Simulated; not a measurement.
# TaAu: notebook, part 2 of 2

The steps go on from the part before.

### Step 5. Relaxation of the atoms, RPBE (the (0 0 1) slab of TaAu, cut from the database cell, not relaxed)

input.yaml reads:

```yaml
crystal:
  lattice:
    - [2.91364294, 0.0, 0.0]
    - [0.0, 2.91364294, 0.0]
    - [0.0, 0.0, 25.2466412]
  atoms:
    - { symbol: Ta, position: [0.5, 0.5, 0.2970692196] }
    - { symbol: Au, position: [0.0, 0.0, 0.3782415318] }
    - { symbol: Ta, position: [0.5, 0.5, 0.4594138439] }
    - { symbol: Au, position: [0.0, 0.0, 0.5405861561] }
    - { symbol: Ta, position: [0.5, 0.5, 0.6217584682] }
    - { symbol: Au, position: [0.0, 0.0, 0.7029307804] }
hamiltonian:
  xc: rpbe
  pseudopotentials: { kind: paw }
kpoints:
  mp_grid: { grid: [9, 9, 1] }
scf:
  occupations: { method: fermi_dirac, width: 0.05 }
output:
  forces: true
  eigenvalues: true
relax:
  f_tol: 0.02
  max_steps: 40
  constraints: [{ sites: [0, 1, 2] }]
efield:
  axis: 3
  dipole_correction: true
  ramp_width: 0.04
```

Potentials or basis: built-in PAW.

Started as:

```console
$ dft run input.yaml --threads 4 --pin off --max-ram 11264MiB --backend cpu --events-out ev --progress --plain --runs-dir out
```

Log:

```text
Warning: RAYON_NUM_THREADS=4 ignored (pool sized by the plan → 4); use --threads N
Engine: dft, x86_64-unknown-linux-gnu
Pseudopotentials: kind: paw
Pseudopotential: Ta, paw, valence charge 13, recommended cutoff 420 eV (normal), Ta.paw
Pseudopotential: Au, paw, valence charge 19, recommended cutoff 420 eV (normal), Au.paw
Functional definition: RPBE
  parameter kappa = 0.804
  parameter beta = 0.06672455060314922
  exchange = rpbe_x(kappa = kappa, mu = beta*pi^2/3)
  correlation = pbe_c(beta = beta)
Crystal: 6 atoms, lattice volume = 214.327 Å³
Basis set: ecut = 420 eV, 4153 PW (Γ), exchange–correlation on 40×40×360 points (8 copies of the dense FFT grid, shifted against one another)
Bands: 58, of which v1, the nominal top of the filled ones, is band 48 counted from 1 (47 counted from 0)
Symmetry: 8 space group operations
Space group: P4mm (ITA 99), of the structure as read, at distance tolerance 6.0e-5 Å
k-points: 15 of 81
Non-local potential: Ta, projectors of the file, l = 0: 3, l = 1: 2, l = 2: 2, l = 3: 1
Non-local potential: Au, projectors of the file, l = 0: 3, l = 1: 2, l = 2: 2, l = 3: 1
PAW form: soft (Blöchl's): semilocal exchange-correlation on the pseudo side does not see the compensation charge
PAW frozen core: Ta, regenerated for the run's functional, and the local potential with it (the file was generated under x = pbe(κ = 0.804, μ = 0.2195149727645171), c = pbe(β = 0.06672455060314922))
PAW frozen core: Au, regenerated for the run's functional, and the local potential with it (the file was generated under x = pbe(κ = 0.804, μ = 0.2195149727645171), c = pbe(β = 0.06672455060314922))
PAW one-centre angular grid: Ta, 590 points (default); XC on 64 Gauss nodes
PAW one-centre angular grid: Au, 590 points (default); XC on 64 Gauss nodes
Initial density: superposition of atomic densities (neutral atoms: chi_scale 0, normalization atom), corrected by the library's trained network
Initial wavefunctions: pseudopotential atomic-orbital guess
Functional: x = rpbe, c = pbe(β = 0.06672455060314922)
SCF iter   1: F=—  HF=-69322.968301 eV  |F-HF|=—  |Δ(HF+E_count)|=         —  Δρ=6.42e-3  dr2=2.89e0  ethr=1.77e-3  p=0.026 e·Å  D=2.16e-2 V/Å  ΔV_dip=-0.54 eV  dr2_dipole=1.96e0  V_vac-E_F(+/−)=4.17/4.72 eV  ⟨swp⟩=7.7  Hψ=3566  notcnv=0  defer=3
efield: sawtooth ramp at fractional position 0.9800 (placed from the atoms, in the widest stretch of the axis that holds none; the zero of the levels goes with the place), width 0.0400; the density the first Hamiltonian is built on has a dipole p = 0.026 e·Å; the dipole correction subtracts the counter field D = 2.16e-2 V/Å, which shifts the + side's vacuum level by -0.54 eV against the − side's; the planar-averaged density in the ramp window peaks in size at 4.2e-5 e/Å³
preconditioner: auto → LDOS  [metal: Δε(μ)=0.024 eV  Ē_g=6.205 eV  σ=0.050 eV  W_gap=0.12  n_scr=54 (ndim 8)  ℏωp=17.6 eV  f_vac=0.452  D(μ)=5.38/eV (n_scr^D=16)  β→1.0]
SCF iter   2: F=—  HF=-69322.936283 eV  |F-HF|=—  |Δ(HF+E_count)|=   3.20e-2  Δρ=1.92e-3  dr2=6.49e-2  ethr=1.77e-3  p=0.020 e·Å  D=1.70e-2 V/Å  ΔV_dip=-0.43 eV  dr2_dipole=2.78e-2  V_vac-E_F(+/−)=4.29/4.72 eV  ⟨swp⟩=1.3  Hψ=1009  notcnv=0  defer=4
SCF iter   3: F=—  HF=-69322.936144 eV  |F-HF|=—  |Δ(HF+E_count)|=   1.39e-4  Δρ=5.66e-4  dr2=8.88e-3  ethr=6.76e-5  p=0.023 e·Å  D=1.94e-2 V/Å  ΔV_dip=-0.49 eV  dr2_dipole=2.66e-3  V_vac-E_F(+/−)=4.25/4.74 eV  ⟨swp⟩=2.1  Hψ=1151  notcnv=0  defer=28
SCF iter   4: F=—  HF=-69322.935689 eV  |F-HF|=—  |Δ(HF+E_count)|=   4.54e-4  Δρ=2.31e-4  dr2=4.51e-4  ethr=9.25e-6  p=0.023 e·Å  D=1.98e-2 V/Å  ΔV_dip=-0.50 eV  dr2_dipole=1.26e-4  V_vac-E_F(+/−)=4.26/4.76 eV  ⟨swp⟩=2.1  Hψ=1070  notcnv=0  defer=28
SCF iter   5: F=—  HF=-69322.935715 eV  |F-HF|=—  |Δ(HF+E_count)|=   2.53e-5  Δρ=9.56e-5  dr2=8.54e-5  ethr=4.70e-7  p=0.024 e·Å  D=2.04e-2 V/Å  ΔV_dip=-0.52 eV  dr2_dipole=3.54e-7  V_vac-E_F(+/−)=4.26/4.77 eV  ⟨swp⟩=2.1  Hψ=1278  notcnv=0  defer=28
[... 44 lines left out ...]
Harris-Foulkes:  -69322.964934 eV  (|F-HF|=1.69e-8)
Internal energy: -69322.919169 eV  (E = F + TS)
E sigma→0 (E₀):  -69322.942052 eV
Entropy (-TS):   -0.045764 eV (-7.627 meV/atom)
Fermi energy:    7.786635 eV
Dipole field:    D = 0.020113 V/Å  (p = 0.023823 e·Å, saw-weighted, corrected)
Work function:   Φ+ = 4.2700 eV   Φ− = 4.7778 eV
Levels:          The Fermi level and band energies are counted from a zero that moves with the ramp; work functions are not
--- Per-component energies (eV) ---
  E_band       = -2162.150874
  E_kinetic    = 2903.718436
  E_local      = -116403.229109  (includes V_loc(G=0)·N_el)
  E_nonlocal   = 251.311401
  E_hartree    = 56966.427173
  E_xc         = -1340.123689
  E_vxc        = -1435.876246  (∫ρ·V_xc dr)
  E_paw        = -54382.639262  (= ΣΔE_a)
  E_vpaw       = -1410.481436  (= ΣTr[D̂ρ^β])
  E_aug_tail   = 0.004862  (compensation charges beyond the density's cutoff)
  E_efield     = 0.000240  (sawtooth field / dipole correction)
  E_vefield    = -0.434902  (∫n·V_field dr)
  E_ewald      = 42681.835872
  E_core_change = -0.225093  (= ΣΔE_core)
  E_smearing   = -0.045764  (= −TS)
  E_closure    = -0.000000  (closes the sum)
  Σ components = -69322.964934   (vs F -69322.964934, Δ=0.00e0)
--- Forces (eV/Å), atoms counted from 1 ---
  atom   1  Ta    -0.00000000    -0.00000000    -0.30646101
  atom   2  Au    -0.00000000     0.00000000    -0.01259447
  atom   3  Ta     0.00000000     0.00000000     0.31710375
  atom   4  Au     0.00000000     0.00000000     0.00196286
  atom   5  Ta     0.00000000    -0.00000000     0.00141058
  atom   6  Au    -0.00000000     0.00000000    -0.00131605
  max |Σ_I F_I| component: 1.06e-4 eV/Å
--- Band table (eV; the first three rows and the last of 15) ---
  k-point 0: bands = ["-98.6867", "-98.5128", "-98.0097", "-60.5669", "-60.5468", "-60.5149", "-50.1595", "-50.0497", "-50.0497", "-49.9971", "-49.8690", "-49.8690", "-49.4884", "-49.4090", "-49.4090", "-27.2636", "-27.2413", "-27.2211", "-26.6409", "-26.6409", "-26.5957", "-26.5957", "-26.5417", "-26.5417", "-1.6360", "-0.8886", "0.2183", "0.9562", "1.0211", "1.2675", "1.3453", "1.6943", "1.7045", "3.1908", "3.1908", "3.4322", "3.4322", "3.6405", "3.9825", "3.9825", "4.1391", "4.3510", "4.7942", "5.1959", "5.5121", "5.7460", "5.9733", "6.5553", "7.5559", "8.0705", "8.7598", "9.0312", "9.8862", "9.8862", "10.4845", "10.4845", "11.0720", "11.0720"]
  k-point 1: bands = ["-98.6863", "-98.5124", "-98.0093", "-60.5623", "-60.5422", "-60.5104", "-50.1585", "-50.0618", "-50.0488", "-49.9961", "-49.8810", "-49.8680", "-49.4874", "-49.4211", "-49.4081", "-27.2542", "-27.2327", "-27.2130", "-26.7228", "-26.6772", "-26.6340", "-26.6218", "-26.5888", "-26.5350", "-1.3405", "-0.6251", "0.4413", "1.0821", "1.2166", "1.4021", "1.5310", "1.7741", "1.9046", "3.0121", "3.2193", "3.2229", "3.4443", "3.6451", "3.8495", "3.9723", "3.9868", "4.2018", "4.6471", "5.2900", "5.8403", "6.0174", "6.1535", "6.6673", "7.6743", "8.0726", "8.3294", "8.7434", "9.9173", "10.0583", "10.5384", "10.8231", "11.0251", "11.6820"]
  k-point 2: bands = ["-98.6853", "-98.5114", "-98.0083", "-60.5506", "-60.5306", "-60.4989", "-50.1560", "-50.0922", "-50.0464", "-49.9936", "-49.9113", "-49.8657", "-49.4849", "-49.4515", "-49.4057", "-27.2304", "-27.2107", "-27.1924", "-26.9257", "-26.8793", "-26.8204", "-26.6166", "-26.5715", "-26.5182", "-0.5454", "0.0063", "0.8343", "1.3271", "1.6206", "1.6797", "1.8921", "2.1329", "2.5469", "2.6855", "3.0722", "3.2780", "3.3113", "3.4631", "3.6112", "3.8017", "4.0359", "4.2891", "4.3083", "5.4222", "6.2089", "6.4861", "6.6444", "7.0903", "7.4889", "7.9135", "8.2383", "8.9323", "10.1496", "10.4045", "10.5219", "10.8544", "10.9738", "11.1969"]
  k-point 14: bands = ["-98.6801", "-98.5062", "-98.0031", "-60.4911", "-60.4714", "-60.4404", "-50.1422", "-50.1401", "-50.1400", "-49.9799", "-49.9590", "-49.9589", "-49.4995", "-49.4994", "-49.4714", "-27.2099", "-27.2082", "-27.1624", "-27.1606", "-27.1191", "-27.1009", "-27.1001", "-27.0991", "-27.0872", "0.7229", "1.0983", "1.4013", "1.4146", "1.5779", "1.7346", "1.7888", "1.8282", "2.2349", "2.4661", "2.4890", "3.3775", "4.7455", "4.8993", "5.0069", "5.4795", "5.5143", "5.9515", "6.2596", "6.3311", "6.7924", "7.2728", "8.3111", "8.8483", "9.4298", "9.7540", "10.0366", "10.2629", "10.6075", "11.6749", "11.8048", "12.0361", "12.9127", "13.0138"]
--- Relaxed structure (4 steps of the walk, 3 accepted, 0 SCFs on fresh bases) ---
  F+E_penalty+E_count = -69322.96493351 eV   max|allowed force component| = 1.963e-3 eV/Å
  atoms:
    - { symbol: Ta, position: [0.49999999999999994, 0.49999999999999994, 0.29706921960000005] }
    - { symbol: Au, position: [0.0, 0.0, 0.37824153180000003] }
    - { symbol: Ta, position: [0.49999999999999994, 0.49999999999999994, 0.45941384390000006] }
    - { symbol: Au, position: [3.096656489455447e-18, -9.584559525202124e-34, 0.5424255615732617] }
    - { symbol: Ta, position: [0.49999999999999994, 0.49999999999999994, 0.6259728411989276] }
    - { symbol: Au, position: [3.28806546338666e-18, -9.584559525202124e-34, 0.7048838822795241] }
```

Wall time 12 s (4 threads of Intel Xeon Platinum 8375C at 2.90GHz (Ice Lake), shared host); peak memory 0.73 GiB.

Results:

* Free energy: -69322.9649 eV
* Energy gained by relaxing: 4.9 meV/atom
* Ionic steps: 3
* Largest force after relaxing: 0.317 eV/Å
* Band gap on the k mesh: none (metal or under the smearing width)
* Work function of the upper face: 4.27 eV
* Work function of the lower face: 4.78 eV
* Dipole across the slab: 0.024 e·Å

Forces in eV/Å, atoms in the order of the input:
```
Ta   0.000  0.000 -0.306
Au   0.000  0.000 -0.013
Ta   0.000  0.000  0.317
Au   0.000  0.000  0.002
Ta   0.000  0.000  0.001
Au   0.000  0.000 -0.001
```

Step by step:
```csv
step,energy change (eV),largest force (eV/Å)
1,0.0000,0.7013
2,-0.0289,0.3067
3,-0.0292,0.3171
```

Final structure:
```cif
data_structure
_symmetry_space_group_name_H-M 'P 1'
_symmetry_Int_Tables_number 1
_cell_length_a 2.9136
_cell_length_b 2.9136
_cell_length_c 25.2466
_cell_angle_alpha 90.000
_cell_angle_beta 90.000
_cell_angle_gamma 90.000
_cell_volume 214.33
loop_
_atom_site_label
_atom_site_type_symbol
_atom_site_fract_x
_atom_site_fract_y
_atom_site_fract_z
_atom_site_occupancy
Ta1 Ta 0.50000 0.50000 0.29707 1
Au1 Au 0.00000 0.00000 0.37824 1
Ta2 Ta 0.50000 0.50000 0.45941 1
Au2 Au 0.00000 0.00000 0.54243 1
Ta3 Ta 0.50000 0.50000 0.62597 1
Au3 Au 0.00000 0.00000 0.70488 1
```

Levels at points of the mesh, in eV from the Fermi level:
| k point | band 45 | band 46 | band 47 | band 48 | band 49 | band 50 | band 51 | band 52 |
| --- | --- | --- | --- | --- | --- | --- | --- | --- |
| (0.00, 0.00, 0.00) | -2.27 | -2.04 | -1.81 | -1.23 | -0.23 | 0.28 | 0.97 | 1.24 |

Caveat: the PAW data sets come from PBE, with cores solved anew for the run's functional, which leaves a small shift of forces and pressure. The run has no spin-orbit coupling, so splittings on Au, Ta are missing.

### Step 6. The runs side by side

| level | gap on the mesh (eV) | largest force (eV/Å) | work function (eV) |
| --- | --- | --- | --- |
| LDA | none | 0.54 | 4.87 |
| PBE | none | 0.13 | 4.46 |
| PBEsol | none | 0.30 | 4.60 |
| RPBE | none | 0.32 | 4.27 |

Alike in all rows: task relaxation of the atoms; potentials or basis built-in PAW; no spin polarisation; cell atoms relaxed from: the (0 0 1) slab of TaAu, cut from the database cell, not relaxed; k mesh 9 × 9 × 1; cutoff (eV) 420; smearing fermi-dirac 0.05 eV.

Caveats: the PAW data sets come from PBE, with cores solved anew for the run's functional, which leaves a small shift of forces and pressure (some runs).

Total energies depend on the potentials used, so only differences within one code and one set of settings carry meaning.
